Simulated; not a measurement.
The cell below derives from a database structure.

Input and command of a plane-wave DFT calculation:

```yaml
crystal:
  lattice:
    - [3.3438789654, 0.0, 0.0]
    - [-1.6719394827, 2.8958841312, 0.0]
    - [0.0, 0.0, 7.063381841]
  atoms:
    - { symbol: V, position: [0.0, 0.0, 0.0], spin: 0.66 }
    - { symbol: Se, position: [0.3333333333, 0.6666666667, 0.2231232419] }
    - { symbol: Se, position: [0.6666666667, 0.3333333333, 0.7768767581] }
basis:
  ecutwfc: 420
kpoints:
  mp_grid: { grid: [18, 18, 8] }
hamiltonian:
  xc: pbe
scf:
  occupations: { method: gaussian, width: 0.2 }
output:
  forces: true
  stress: true
  eigenvalues: true
  populations: true
magnetization:
  spin_polarized: true
relax:
  adjacent_minimum: "off"
  f_tol: 0.001
  max_steps: 60
  cell: { stress_tol: 0.01 }
```

```bash
dft run input.yaml --threads 1 --pin off --max-ram 2560MiB --backend cpu --events-out ev --progress --plain --runs-dir out
```

Processor: Intel(R) Xeon(R) 6975P-C (Granite Rapids), 1 thread, on a host shared with other jobs.

**Question.** How long does it run, and how much memory does it take?

**Answer.** About 2.6 min, peak memory 1 GiB. It solves 28 bands at 266 k points (after reduction by symmetry) with about 1343 plane waves (on the last cell), in 52 SCF iterations over 5 ionic steps.
